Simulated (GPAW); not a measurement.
# AlP (F-43m) in GPAW: further runs

One crystal, AlP, is run at these levels: PBE; tasks: single point.

All numbers are computed with GPAW 26.7.0; they aren't measurements. Logs are shortened: lines on timing, memory, paths and dates and some standing lists are left out, and cuts for length are marked. The log counts tension as positive stress, the text compression.

### Step 1. The structure

Symmetry: F-43m, No. 216, cubic system. The conventional cell has a = 5.451 Å, b = 5.451 Å, c = 5.451 Å, α = 90.00°, β = 90.00°, γ = 90.00°. P (site symmetry -43m) has 4 Al at 2.36 Å as nearest neighbours. Al (site symmetry -43m) is surrounded by 4 P at 2.36 Å.

### Step 2. Single point, PBE

run.py reads:

```python
from ase import Atoms
from ase.dft.bandgap import bandgap
from ase.io import write
from ase.units import GPa
from gpaw import GPAW, PW

atoms = Atoms(['P', 'Al'],
              cell=[[0.0, 2.7255, 2.7255],
                    [2.7255, 0.0, 2.7255],
                    [2.7255, 2.7255, 0.0]],
              scaled_positions=[[0.75, 0.75, 0.75],
                                [0.0, 0.0, 0.0]],
              pbc=True)

calc = GPAW(mode=PW(500),
            xc='PBE',
            kpts={'size': (7, 7, 7), 'gamma': True},
            occupations={'name': 'fermi-dirac', 'width': 0.05},
            nbands=11,
            maxiter=120,
            txt='gpaw.txt')
atoms.calc = calc
energy = atoms.get_potential_energy()
forces = atoms.get_forces()
stress = atoms.get_stress()
calc.write('gs.gpw')
write('result.traj', atoms)
print(f'Energy: {energy:.6f} eV')
print('Forces (eV/A):')
print(forces.round(4))
print('Stress (GPa):', (stress / GPa).round(3))
print('Fermi level:', round(calc.get_fermi_level(), 4), 'eV')
print(f'Gap: {bandgap(calc)[0]:.4f} eV, direct: {bandgap(calc, direct=True)[0]:.4f} eV')
```

Potentials or basis: GPAW PAW data sets (gpaw-data 1.2.1), pw.

The run is started by

```sh
$ OMP_NUM_THREADS=1 python run.py
```

gpaw.txt:

```text
__  _  _
 | _ |_)|_||  |
 |__||  | ||/\| - 26.7.0

Input parameters:
  mode=PW(ecut=500.0),
  kpts=MonkhorstPack(size=(7, 7, 7), gamma=True),
  maxiter=120,
  nbands=11,
  occupations=Occupations(name='fermi-dirac', width=0.05),
  xc=XC(name='PBE')

Diagonalizing LCAO Hamiltonian
Converting LCAO to pw mode

                    P

       Al

Atoms  # Å, Bohr magnetons
|   | symbol |        x |        y |        z |    initial magnetic moments |
|---|--------|----------|----------|----------|-----------------------------|
| 0 |      P | 4.088250 | 4.088250 | 4.088250 | ( 0.0000,  0.0000,  0.0000) |
| 1 |     Al | 0.000000 | 0.000000 | 0.000000 | ( 0.0000,  0.0000,  0.0000) |

Unit cell  # Å
| periodic |        x |        y |        z |  lengths |    angles |
|----------|----------|----------|----------|----------|-----------|
|      yes | 0.000000 | 2.725500 | 2.725500 | 3.854439 | 60.000000 |
|      yes | 2.725500 | 0.000000 | 2.725500 | 3.854439 | 60.000000 |
|      yes | 2.725500 | 2.725500 | 0.000000 | 3.854439 | 60.000000 |

Number of symmetries: 24
Symmetry operations  # r_c * U_cc + t_c -> r_c
|    | kind |            matrix            |
|----|------|------------------------------|
|  0 |  E   |  1, 0, 0,  0, 1, 0,  0, 0, 1 |
|  1 |  σ   |  1, 0, 0,  0, 0, 1,  0, 1, 0 |
|  2 |  σ   |  1, 0,-1,  0, 1,-1,  0, 0,-1 |
|  3 |  C3  |  1, 0,-1,  0, 0,-1,  0, 1,-1 |
|  4 |  C3  |  1,-1, 0,  0,-1, 1,  0,-1, 0 |
|  5 |  σ   |  1,-1, 0,  0,-1, 0,  0,-1, 1 |
|  6 |  σ   |  0, 1, 0,  1, 0, 0,  0, 0, 1 |
|  7 |  C3  |  0, 1, 0,  0, 0, 1,  1, 0, 0 |
|  8 |  C2  |  0, 1,-1,  1, 0,-1,  0, 0,-1 |
|  9 |  S4  |  0, 1,-1,  0, 0,-1,  1, 0,-1 |
| 10 |  C3  |  0, 0, 1,  1, 0, 0,  0, 1, 0 |
| 11 |  σ   |  0, 0, 1,  0, 1, 0,  1, 0, 0 |
| 12 |  S4  |  0, 0,-1,  1, 0,-1,  0, 1,-1 |
| 13 |  C3  |  0, 0,-1,  0, 1,-1,  1, 0,-1 |
| 14 |  S4  |  0,-1, 1,  1,-1, 0,  0,-1, 0 |
| 15 |  C2  |  0,-1, 1,  0,-1, 0,  1,-1, 0 |
| 16 |  C3  |  0,-1, 0,  1,-1, 0,  0,-1, 1 |
| 17 |  S4  |  0,-1, 0,  0,-1, 1,  1,-1, 0 |
| 18 |  S4  | -1, 1, 0, -1, 0, 1, -1, 0, 0 |
| 19 |  C3  | -1, 1, 0, -1, 0, 0, -1, 0, 1 |
| 20 |  C3  | -1, 0, 1, -1, 1, 0, -1, 0, 0 |
| 21 |  S4  | -1, 0, 1, -1, 0, 0, -1, 1, 0 |
| 22 |  σ   | -1, 0, 0, -1, 1, 0, -1, 0, 1 |
| 23 |  C2  | -1, 0, 0, -1, 0, 1, -1, 1, 0 |

BZ-sampling:
  Number of BZ points: 343
  Number of IBZ points: 20

  Monkhorst-Pack size: [7, 7, 7]
  Monkhorst-Pack shift: [0, 0, 0]

K-points  # in reciprocal-cell coordinates
|     |                                coordinates |     weight |
|-----|--------------------------------------------|------------|
|   0 | (  0.00000000,   0.00000000,   0.00000000) | 0.00291545 |
|   1 | (  0.14285714,   0.14285714,   0.00000000) | 0.01749271 |
|   2 | (  0.14285714,   0.14285714,   0.14285714) | 0.02332362 |
|   3 | (  0.28571429,   0.14285714,   0.14285714) | 0.03498542 |
|   4 | (  0.28571429,   0.28571429,   0.00000000) | 0.01749271 |
|   5 | (  0.28571429,   0.28571429,   0.14285714) | 0.06997085 |
|   6 | (  0.28571429,   0.28571429,   0.28571429) | 0.02332362 |
|   7 | (  0.42857143,  -0.28571429,  -0.28571429) | 0.03498542 |
|   8 | (  0.42857143,   0.28571429,  -0.42857143) | 0.13994169 |
|   9 | (  0.42857143,   0.28571429,  -0.28571429) | 0.06997085 |
| ... |                                            |            |
|  19 | (  0.42857143,   0.42857143,   0.42857143) | 0.02332362 |

Plane wave coefficients: 1040
Cutoff: 500.0 eV

Spin-components: 1 (collinear spins)
Bands:           11
Projectors:      10
Spin-degeneracy: 2
Datatype:        complex128

Parallelization:
  kpt:    1
  domain: 1
  band:   1

Density:
  Valence electrons: 8.0
  Components: 1
  Grid points: [20 20 20]
  Charge: 0.0  # |e|

Potential:
  Grid points: [20 20 20]

species:
  P:
    name:    Phosphorus
    Z:       15.0
    valence: 5
    core:    10
    charge:  0.0  # [|e|]
    compensation charges:
      type: gauss
      rc: 0.30  # [Å]
      lmax: 2
    cutoffs:
      filter: 1.69  # [Å]
      core: 1.81  # [Å]
    projectors
    | kind |    occ | energy [eV] | rcut [Å] |
    |------|--------|-------------|----------|
    |   3s |  2.000 |     -13.968 |    0.953 |
    |   3p |  3.000 |      -5.506 |    0.953 |
    |    s |        |      13.244 |    0.953 |
    |    p |        |      21.705 |    0.953 |
    |    d |        |       0.000 |    0.953 |

    Using partial waves for P as LCAO basis

  Al:
    name:    Aluminium
    Z:       13.0
    valence: 3
    core:    10
    charge:  0.0  # [|e|]
    compensation charges:
      type: gauss
      rc: 0.34  # [Å]
      lmax: 2
    cutoffs:
      filter: 1.91  # [Å]
      core: 2.36  # [Å]
    projectors
    | kind |    occ | energy [eV] | rcut [Å] |
    |------|--------|-------------|----------|
    |   3s |  2.000 |      -7.753 |    1.085 |
    |   3p |  1.000 |      -2.712 |    1.085 |
    |    s |        |      19.459 |    1.085 |
    |    p |        |      24.499 |    1.085 |
    |    d |        |       0.000 |    1.085 |

    Using partial waves for Al as LCAO basis

Reference energy: -15906.336924  # eV

eigensolver:
  PPCG
  Converge bands: occupied
  niter=2

density mixing:
  MSR1-Mixer
  Pratt-step length: 0.05
  Maximum mixing coefficient: 0.75
  Old densities: 10
  SVD Regularization: 0.005
  Good broyden scale: 1.0
  Trust region scale: 1.0
  Backstep threshold: 4.0
  History deletion threshold: 6.0
  Fourier metric: weight=20.0, sigma=0.015

occupation numbers:
  Fermi-Dirac:
    width: 0.0500  # eV

poisson solver:
  ecut: 4000.0  # eV

xc functional:
  name: PBE with 2 nearest neighbor stencil

convergence criteria:
- Maximum [total energy] change in last 3 cyles: 0.0005 eV / valence electron
- Maximum integral of absolute [dens]ity change: 0.0001 electrons / valence electron
- Maximum integral of absolute [eigenst]ate change: 4e-08 eV^2 / valence electron
maximum number of iterations: 120

SCF iterations
|iter     | |      energy | eigst |  dens |
|---------|-|-------------|-------|-------|
|iter:   1| |  -10.565671 | -0.22 |       |
|iter:   2| |  -10.519244 | -2.33 | -0.78 |
|iter:   3| |  -10.320933 | -1.76 | -0.81 |
|iter:   4| |  -10.322793 | -3.28 | -1.48 |
|iter:   5| |  -10.323148c| -4.37 | -2.04 |
|iter:   6| |  -10.323185c| -5.85 | -2.77 |
|iter:   7| |  -10.323186c| -7.45c| -3.70 |
|iter:   8| |  -10.323186c| -8.64c| -4.20c|

Converged in 8 steps
Energy contributions relative to reference atoms: (reference = -15906.336924)

Energy contributions:
  Kinetic:          15.296437
  Coulomb:         -13.375779
  Zero:             -0.021421
  External:          0.000000
  Xc:              -12.222423
  Entropy:          -0.000000
  Spinorbit:         0.000000
  ----------------------------
  Free energy:     -10.323186
  Extrapolated:    -10.323186

dipole moment: (-6.402288, -6.402288, -6.402288)  # |e|*Ang

Fermi level: 5.133
Eigenvalues  # (at kpt = [0.000, 0.000, 0.000])
| band index |      eig [eV] | occ [0-2] |
|------------|---------------|-----------|
|          0 |        -7.238 |     2.000 |
|          1 |         4.298 |     2.000 |
|          2 |         4.298 |     2.000 |
|          3 |         4.298 |     2.000 |
|          4 |         7.641 |     0.000 |
|          5 |         8.862 |     0.000 |
|          6 |         8.862 |     0.000 |
|          7 |         8.862 |     0.000 |
|          8 |        13.109 |     0.000 |
|          9 |        13.109 |     0.000 |
|         10 |        14.650 |     0.000 |

Gap: 1.696 eV
Transition (v -> c):
  (s=0, k=0, n=3, [0.00, 0.00, 0.00]) -> (s=0, k=16, n=4, [0.43, 0.43, 0.00])
Direct/indirect transitions are different
Direct gap: 3.343 eV
Transition at: (s=0, k=0, n=3, [0.00, 0.00, 0.00])

Forces  # eV/Ang
|        x |        y |        z |
|----------|----------|----------|
|  0.00000 | -0.00000 |  0.00000 |  # P    0
| -0.00000 |  0.00000 | -0.00000 |  # Al   1

Stress tensor  # eV/Ang^3
|         x |         y |         z |
|-----------|-----------|-----------|
| -0.018542 | -0.000000 |  0.000000 |
| -0.000000 | -0.018542 |  0.000000 |
|  0.000000 |  0.000000 | -0.018542 |

# Writing to gs.gpw (mode='')
```

Wall time 14 s (1 thread of Intel Xeon at 2.50GHz (Skylake/Cascade Lake), shared host); peak memory 0.13 GiB.

What came out:

```
Free energy            : -10.3232 eV
Pressure               : 3.0 GPa
Band gap on the k mesh : 1.70 eV, indirect (least direct gap 3.34 eV)
```

Caveat: the cutoff is short for stress and forces, so pressures can be off by a GPa or more; an odd mesh through Γ misses points on the zone boundary, where band edges often lie.

### Step 3. Single point, PBE

run.py: that of step 2 with these lines changed.

```diff
@@ -1,4 +1,3 @@
-from ase import Atoms
 from ase.dft.bandgap import bandgap
-from ase.io import write
+from ase.io import read, write
 from ase.units import GPa
@@ -6,11 +5,5 @@
 
-atoms = Atoms(['P', 'Al'],
-              cell=[[0.0, 2.7255, 2.7255],
-                    [2.7255, 0.0, 2.7255],
-                    [2.7255, 2.7255, 0.0]],
-              scaled_positions=[[0.75, 0.75, 0.75],
-                                [0.0, 0.0, 0.0]],
-              pbc=True)
+atoms = read('POSCAR')
 
-calc = GPAW(mode=PW(500),
+calc = GPAW(mode=PW(450),
             xc='PBE',
```

POSCAR reads:

```
AlP
1.0
    0.0000000000      2.7255000000      2.7255000000
    2.7255000000      0.0000000000      2.7255000000
    2.7255000000      2.7255000000      0.0000000000
P Al
1 1
Direct
    0.7500000000      0.7500000000      0.7500000000
    0.0000000000      0.0000000000      0.0000000000
```

Potentials or basis: GPAW PAW data sets (gpaw-data 1.2.1), pw.

The run is started by

```sh
$ OMP_NUM_THREADS=1 python run.py
```

It took 12 s on 1 thread of Intel Xeon at 2.50GHz (Skylake/Cascade Lake), shared host; peak memory 0.13 GiB.

Results (log left out):

* Free energy: -10.3229 eV
* Pressure: 3.0 GPa
* Band gap on the k mesh: 1.70 eV, indirect (least direct gap 3.34 eV)

Levels at points of the mesh, in eV from the valence-band top:
| k point | band 1 | band 2 | band 3 | band 4 | band 5 | band 6 | band 7 |
| --- | --- | --- | --- | --- | --- | --- | --- |
| (0.00, 0.00, 0.00) | -11.54 | 0.00 | 0.00 | 0.00 | 3.34 | 4.56 | 4.56 |

Caveat: the cutoff is short for stress and forces, so pressures can be off by a GPa or more; an odd mesh through Γ misses points on the zone boundary, where band edges often lie.

### Step 4. Comparison with measurements

Step 2. The gap isn't set beside the deposited one, since this odd mesh misses points on the zone boundary.

Step 3. The gap isn't set beside the deposited one, since this odd mesh misses points on the zone boundary.
